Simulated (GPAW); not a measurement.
# PbS (Galena) (Fm-3m) in GPAW: a series of runs

Aim: see how the results for PbS (Galena) move with the level of theory and the settings. Levels: SCAN, PBE, SOGGA, rSCAN+D3(BJ). Tasks: equation of state.

Program: GPAW 26.7.0. These are calculated values, not measurements. Logs are shortened: lines on timing, memory, paths and dates and some standing lists are left out, and cuts for length are marked. The log counts tension as positive stress, the text compression.

### Step 1. The crystal as given

It takes space group Fm-3m (No. 225, cubic). The conventional cell has a = 5.931 Å, b = 5.931 Å, c = 5.931 Å, α = 90.00°, β = 90.00°, γ = 90.00°. Pb (site symmetry m-3m) is surrounded by 6 S at 2.97 Å. S (site symmetry m-3m) has 6 Pb at 2.97 Å as nearest neighbours.

### Step 2. Equation of state, SCAN

Input file run.py:

```python
from ase.eos import EquationOfState
from ase.io import Trajectory
from ase.spacegroup import crystal
from ase.units import GPa
from gpaw import GPAW, PW

# Pb 4a
# S 4b
atoms = crystal(['Pb', 'S'],
                basis=[[0.0, 0.0, 0.0],
                       [0.5, 0.0, 0.0]],
                spacegroup=225, setting=1,  # Fm-3m
                cellpar=[5.9315, 5.9315, 5.9315, 90.0, 90.0, 90.0],
                primitive_cell=True)

traj = Trajectory('eos.traj', 'w')
volumes, energies = [], []
for x in [0.94, 0.96, 0.98, 1.0, 1.02, 1.04, 1.06]:
    a = atoms.copy()
    a.set_cell(atoms.cell * x**(1 / 3), scale_atoms=True)
    calc = GPAW(mode=PW(600),
                xc='MGGA_X_SCAN+MGGA_C_SCAN',
                kpts={'size': (6, 6, 6), 'gamma': True},
                occupations={'name': 'fermi-dirac', 'width': 0.05},
                nbands=19,
                convergence={'density': 1e-05, 'energy': 1e-05},
                maxiter=150,
                txt=f'eos-{x:.2f}.txt')
    a.calc = calc
    energies.append(a.get_potential_energy(force_consistent=True))
    volumes.append(a.get_volume())
    p = -a.get_stress()[:3].mean() / GPa
    calc.write(f'eos-{x:.2f}.gpw')
    traj.write(a)
    print(f'{x:.2f} {volumes[-1]:10.4f} A^3 {energies[-1]:14.6f} eV {p:9.3f} GPa', flush=True)

v0, e0, B = EquationOfState(volumes, energies, eos='birchmurnaghan').fit()
print(f'V0 = {v0:.4f} A^3, E0 = {e0:.6f} eV, B0 = {B / GPa:.2f} GPa')
```

Potentials or basis: GPAW PAW data sets (gpaw-data 1.2.1), pw.

Started as:

```
> OMP_NUM_THREADS=1 python run.py
```

The program printed:

```text
__  _  _
 | _ |_)|_||  |
 |__||  | ||/\| - 26.7.0

Input parameters:
  mode=PW(ecut=600.0),
  convergence={'density': 1e-05, 'energy': 1e-05},
  kpts=MonkhorstPack(size=(6, 6, 6), gamma=True),
  maxiter=150,
  nbands=19,
  occupations=Occupations(name='fermi-dirac', width=0.05),
  xc=XC(name='MGGA_X_SCAN+MGGA_C_SCAN')

Diagonalizing LCAO Hamiltonian
Converting LCAO to pw mode

                S

       Pb

Atoms  # Å, Bohr magnetons
|   | symbol |        x |        y |        z |    initial magnetic moments |
|---|--------|----------|----------|----------|-----------------------------|
| 0 |     Pb | 0.000000 | 0.000000 | 0.000000 | ( 0.0000,  0.0000,  0.0000) |
| 1 |      S | 2.905208 | 2.905208 | 2.905208 | ( 0.0000,  0.0000,  0.0000) |

Unit cell  # Å
| periodic |        x |        y |        z |  lengths |    angles |
|----------|----------|----------|----------|----------|-----------|
|      yes | 0.000000 | 2.905208 | 2.905208 | 4.108584 | 60.000000 |
|      yes | 2.905208 | 0.000000 | 2.905208 | 4.108584 | 60.000000 |
|      yes | 2.905208 | 2.905208 | 0.000000 | 4.108584 | 60.000000 |

Number of symmetries: 48
Symmetry operations  # r_c * U_cc + t_c -> r_c
|    | kind |            matrix            |
|----|------|------------------------------|
|  0 |  σ   |  1, 0, 0,  1, 0,-1,  1,-1, 0 |
|  1 |  C2  |  1, 0, 0,  1,-1, 0,  1, 0,-1 |
|  2 |  E   |  1, 0, 0,  0, 1, 0,  0, 0, 1 |
|  3 |  σ   |  1, 0, 0,  0, 0, 1,  0, 1, 0 |
|  4 |  C4  |  1, 0,-1,  1, 0, 0,  1,-1, 0 |
|  5 |  S6  |  1, 0,-1,  1,-1, 0,  1, 0, 0 |
|  6 |  σ   |  1, 0,-1,  0, 1,-1,  0, 0,-1 |
|  7 |  C3  |  1, 0,-1,  0, 0,-1,  0, 1,-1 |
|  8 |  S6  |  1,-1, 0,  1, 0, 0,  1, 0,-1 |
|  9 |  C4  |  1,-1, 0,  1, 0,-1,  1, 0, 0 |
| 10 |  C3  |  1,-1, 0,  0,-1, 1,  0,-1, 0 |
| 11 |  σ   |  1,-1, 0,  0,-1, 0,  0,-1, 1 |
| 12 |  σ   |  0, 1, 0,  1, 0, 0,  0, 0, 1 |
| 13 |  C4  |  0, 1, 0,  0, 1,-1, -1, 1, 0 |
| 14 |  C3  |  0, 1, 0,  0, 0, 1,  1, 0, 0 |
| 15 |  S6  |  0, 1, 0, -1, 1, 0,  0, 1,-1 |
| 16 |  C2  |  0, 1,-1,  1, 0,-1,  0, 0,-1 |
| 17 |  σ   |  0, 1,-1,  0, 1, 0, -1, 1, 0 |
| 18 |  S4  |  0, 1,-1,  0, 0,-1,  1, 0,-1 |
| 19 |  C4  |  0, 1,-1, -1, 1, 0,  0, 1, 0 |
| 20 |  C3  |  0, 0, 1,  1, 0, 0,  0, 1, 0 |
| 21 |  σ   |  0, 0, 1,  0, 1, 0,  1, 0, 0 |
| 22 |  S6  |  0, 0, 1,  0,-1, 1, -1, 0, 1 |
| 23 |  C4  |  0, 0, 1, -1, 0, 1,  0,-1, 1 |
| 24 |  S4  |  0, 0,-1,  1, 0,-1,  0, 1,-1 |
| 25 |  C3  |  0, 0,-1,  0, 1,-1,  1, 0,-1 |
| 26 |  C2  |  0, 0,-1,  0,-1, 0, -1, 0, 0 |
| 27 |  S6  |  0, 0,-1, -1, 0, 0,  0,-1, 0 |
| 28 |  S4  |  0,-1, 1,  1,-1, 0,  0,-1, 0 |
| 29 |  C4  |  0,-1, 1,  0, 0, 1, -1, 0, 1 |
| 30 |  C2  |  0,-1, 1,  0,-1, 0,  1,-1, 0 |
| 31 |  σ   |  0,-1, 1, -1, 0, 1,  0, 0, 1 |
| 32 |  C3  |  0,-1, 0,  1,-1, 0,  0,-1, 1 |
| 33 |  S6  |  0,-1, 0,  0, 0,-1, -1, 0, 0 |
| 34 |  S4  |  0,-1, 0,  0,-1, 1,  1,-1, 0 |
| 35 |  C2  |  0,-1, 0, -1, 0, 0,  0, 0,-1 |
| 36 |  C2  | -1, 1, 0,  0, 1, 0,  0, 1,-1 |
| 37 |  S6  | -1, 1, 0,  0, 1,-1,  0, 1, 0 |
| 38 |  S4  | -1, 1, 0, -1, 0, 1, -1, 0, 0 |
| 39 |  C3  | -1, 1, 0, -1, 0, 0, -1, 0, 1 |
| 40 |  S6  | -1, 0, 1,  0, 0, 1,  0,-1, 1 |
| 41 |  C2  | -1, 0, 1,  0,-1, 1,  0, 0, 1 |
| 42 |  C3  | -1, 0, 1, -1, 1, 0, -1, 0, 0 |
| 43 |  S4  | -1, 0, 1, -1, 0, 0, -1, 1, 0 |
| 44 |  C2  | -1, 0, 0,  0, 0,-1,  0,-1, 0 |
| 45 |  i   | -1, 0, 0,  0,-1, 0,  0, 0,-1 |
| 46 |  σ   | -1, 0, 0, -1, 1, 0, -1, 0, 1 |
| 47 |  C2  | -1, 0, 0, -1, 0, 1, -1, 1, 0 |

BZ-sampling:
  Number of BZ points: 216
  Number of IBZ points: 16

  Monkhorst-Pack size: [6, 6, 6]
  Monkhorst-Pack shift: [0.08333333333333333, 0.08333333333333333, 0.08333333333333333]

K-points  # in reciprocal-cell coordinates
|     |                                coordinates |     weight |
|-----|--------------------------------------------|------------|
|   0 | (  0.00000000,   0.00000000,   0.00000000) | 0.00462963 |
|   1 | (  0.16666667,   0.16666667,   0.00000000) | 0.02777778 |
|   2 | (  0.16666667,   0.16666667,   0.16666667) | 0.03703704 |
|   3 | (  0.33333333,   0.16666667,   0.16666667) | 0.05555556 |
|   4 | (  0.33333333,   0.33333333,  -0.33333333) | 0.05555556 |
|   5 | (  0.33333333,   0.33333333,   0.00000000) | 0.02777778 |
|   6 | (  0.33333333,   0.33333333,   0.16666667) | 0.11111111 |
|   7 | (  0.33333333,   0.33333333,   0.33333333) | 0.03703704 |
|   8 | (  0.50000000,   0.33333333,  -0.33333333) | 0.11111111 |
|   9 | (  0.50000000,   0.33333333,  -0.16666667) | 0.05555556 |
| ... |                                            |            |
|  15 | (  0.50000000,   0.50000000,   0.50000000) | 0.01851852 |

Plane wave coefficients: 1660
Cutoff: 600.0 eV

Spin-components: 1 (collinear spins)
Bands:           19
Projectors:      11
Spin-degeneracy: 2
Datatype:        complex128

Parallelization:
  kpt:    1
  domain: 1
  band:   1

Density:
  Valence electrons: 20.0
  Components: 1
  Grid points: [24 24 24]
  Charge: 0.0  # |e|

Potential:
  Grid points: [24 24 24]

species:
  Pb:
    name:    Lead
    Z:       82.0
    valence: 14
    core:    68
    charge:  0.0  # [|e|]
    compensation charges:
      type: gauss
      rc: 0.38  # [Å]
      lmax: 2
    cutoffs:
      filter: 2.36  # [Å]
      core: 2.43  # [Å]
    projectors
    | kind |    occ | energy [eV] | rcut [Å] |
    |------|--------|-------------|----------|
    |   6s |  2.000 |     -11.969 |    1.259 |
    |   6p |  2.000 |      -3.506 |    1.275 |
    |   5d | 10.000 |     -21.211 |    1.217 |
    |    s |        |      15.243 |    1.259 |
    |    p |        |      23.705 |    1.275 |
    |    d |        |       6.001 |    1.217 |

    Using partial waves for Pb as LCAO basis

  S:
    name:    Sulfur
    Z:       16.0
    valence: 6
    core:    10
    charge:  0.0  # [|e|]
    compensation charges:
      type: gauss
      rc: 0.24  # [Å]
      lmax: 2
    cutoffs:
      filter: 1.77  # [Å]
      core: 1.66  # [Å]
    projectors
    | kind |    occ | energy [eV] | rcut [Å] |
    |------|--------|-------------|----------|
    |   3s |  2.000 |     -17.254 |    0.974 |
    |   3p |  4.000 |      -7.008 |    0.979 |
    |    s |        |       9.957 |    0.974 |
    |    p |        |      20.203 |    0.979 |
    |    d |        |       0.000 |    0.900 |

    Using partial waves for S as LCAO basis

Reference energy: -578132.083262  # eV

eigensolver:
  PPCG
  Converge bands: occupied
  niter=2

density mixing:
  MSR1-Mixer
  Pratt-step length: 0.05
  Maximum mixing coefficient: 0.75
  Old densities: 10
  SVD Regularization: 0.005
  Good broyden scale: 1.0
  Trust region scale: 1.0
  Backstep threshold: 4.0
  History deletion threshold: 6.0
  Fourier metric: weight=20.0, sigma=0.015

occupation numbers:
  Fermi-Dirac:
    width: 0.0500  # eV

poisson solver:
  ecut: 4800.0  # eV

xc functional:
  name: MGGA_X_SCAN+MGGA_C_SCAN with 2 nearest neighbor stencil

convergence criteria:
- Maximum integral of absolute [dens]ity change: 1e-05 electrons / valence electron
- Maximum [total energy] change in last 3 cyles: 1e-05 eV / valence electron
- Maximum integral of absolute [eigenst]ate change: 4e-08 eV^2 / valence electron
maximum number of iterations: 150

SCF iterations
|iter     | |      energy | eigst |  dens |
|---------|-|-------------|-------|-------|
|iter:   1| |  -58.528138 | -0.02 |       |
|iter:   2| |  -55.481927 | -0.93 | -1.22 |
|iter:   3| |  -62.304212 | -0.19 | -1.23 |
|iter:   4| |  -55.510855 | -0.28 | -0.56 |
|iter:   5| |  -55.255552 | -2.04 | -1.64 |
|iter:   6| |  -55.236743 | -2.63 | -1.85 |
|iter:   7| |  -55.236827 | -3.57 | -2.51 |
|iter:   8| |  -55.237158 | -4.44 | -2.81 |
|iter:   9| |  -55.237187 | -5.14 | -3.33 |
|iter:  10| |  -55.237189c| -6.27 | -3.93 |
|iter:  11| |  -55.237189c| -7.66c| -4.76 |
|iter:  12| |  -55.237189c| -8.25c| -5.71c|

Converged in 12 steps
Energy contributions relative to reference atoms: (reference = -578132.083262)

Energy contributions:
  Kinetic:          19.337320
  Coulomb:         -18.233285
  Zero:             -0.392880
  External:          0.000000
  Xc:              -55.947982
  Entropy:          -0.000725
  Spinorbit:         0.000000
  ----------------------------
  Free energy:     -55.237551
  Extrapolated:    -55.237189

dipole moment: (-24.478813, -24.478813, -24.478813)  # |e|*Ang

Fermi level: 7.119
Eigenvalues  # (at kpt = [0.000, 0.000, 0.000])
| band index |      eig [eV] | occ [0-2] |
|------------|---------------|-----------|
|          0 |       -10.521 |     2.000 |
|        ... |               |           |
|          2 |       -10.499 |     2.000 |
|          3 |       -10.499 |     2.000 |
|          4 |       -10.499 |     2.000 |
|          5 |        -7.974 |     2.000 |
|          6 |         0.761 |     2.000 |
|          7 |         4.223 |     2.000 |
|          8 |         4.223 |     2.000 |
|          9 |         4.223 |     2.000 |
|         10 |        12.348 |     0.000 |
|         11 |        12.348 |     0.000 |
|         12 |        12.348 |     0.000 |
|         13 |        13.959 |     0.000 |
|         14 |        13.959 |     0.000 |
|         15 |        13.959 |     0.000 |
|         16 |        15.914 |     0.000 |
|         17 |        16.525 |     0.000 |
|         18 |        16.525 |     0.000 |

Gap: 0.296 eV
Transition (v -> c):
  (s=0, k=15, n=9, [0.50, 0.50, 0.50]) -> (s=0, k=15, n=10, [0.50, 0.50, 0.50])
No difference between direct/indirect transitions

Stress tensor  # eV/Ang^3
|         x |         y |         z |
|-----------|-----------|-----------|
| -0.030816 | -0.000000 | -0.000000 |
| -0.000000 | -0.030816 |  0.000000 |
| -0.000000 |  0.000000 | -0.030816 |

# Writing to eos-0.94.gpw (mode='')
```

Wall time 2.1 min (1 thread of Intel Xeon 6975P-C (Granite Rapids), shared host); peak memory 0.76 GiB.

What came out:

```yaml
Equilibrium_volume: "26.38 Å³/atom (rough: see the caveat)"
Bulk_modulus: 59 GPa (rough)
```

Energy against volume, from the lowest point:
```
volume (Å³/atom)  energy (meV/atom)
          24.521              26.99
          25.042              13.35
          25.564               4.60
          26.086               0.31
          26.607               0.00
          27.129               3.43
          27.651               9.97
```

Caveat: the PAW data sets were made with another functional, which shifts forces and pressure a little.

[end of part 1 of 2]
